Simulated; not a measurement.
The system is SnPt.

```
Pt Sn
1.0
     4.10140    0.00000    0.00000
    -2.05070    3.55192    0.00000
     0.00000    0.00000    5.44050
Pt Sn
2 2
Direct
  0.00000 0.00000 0.50000
  0.00000 0.00000 0.00000
  0.66667 0.33333 0.75000
  0.33333 0.66667 0.25000
```

| Quantity | Value |
| --- | --- |
| Program | unnamed code |
| Task | single point |
| Functional | PBE |
| Potentials or basis | all-electron LAPW, scalar-relativistic |
| Cutoff | 283 eV (chosen from the basis error) |
| Basis error allowed | 0.001 eV/atom |
| k mesh | 8 × 8 × 5 |
| Occupations | fermi-dirac, width 0.05 eV |
| Spin | no spin polarisation |

On this cell: pressure 7.7 GPa; largest force under 0.003 eV/Å; band gap on the k mesh none (metal or under the smearing width).

The same run follows on a disturbed copy (atoms moved at random, drawn with an rms of 0.05 Å):

```
Pt Sn
1.0
     4.10140    0.00000    0.00000
    -2.05070    3.55192    0.00000
     0.00000    0.00000    5.44050
Pt Sn
2 2
Direct
  0.99602 0.00503 0.50891
  0.00018 0.00034 0.99882
  0.64649 0.32268 0.76166
  0.33197 0.67504 0.25291
```

**Question.** What changes?

**Answer.** The energy (extrapolated to zero smearing) moves by +14.4 meV/atom; pressure 8.1 GPa; largest force 0.997 eV/Å; band gap on the k mesh none (metal or under the smearing width).

Forces in eV/Å, atoms in the order of the input:
```
Pt  -0.186 -0.138 -0.731
Pt  -0.390 -0.128  0.909
Sn   0.534  0.491 -0.363
Sn   0.041 -0.226  0.184
```

Stress tensor (GPa, compression positive):
```
 9.48  0.97 -0.13
 0.97  6.59 -0.19
-0.13 -0.19  8.23
```

Time and hardware: of two timed runs behind this (PBE single point; inputs of 4 atoms), the shorter took 31 s of wall time and the longer 5.5 min, on 2 threads of Arm Neoverse V1. Launch command: `dft run input.yaml --threads 2 --pin off --max-ram 6144MiB --backend cpu --events-out ev --progress --plain --runs-dir out`. The hosts were shared with other jobs. The program was a development build.
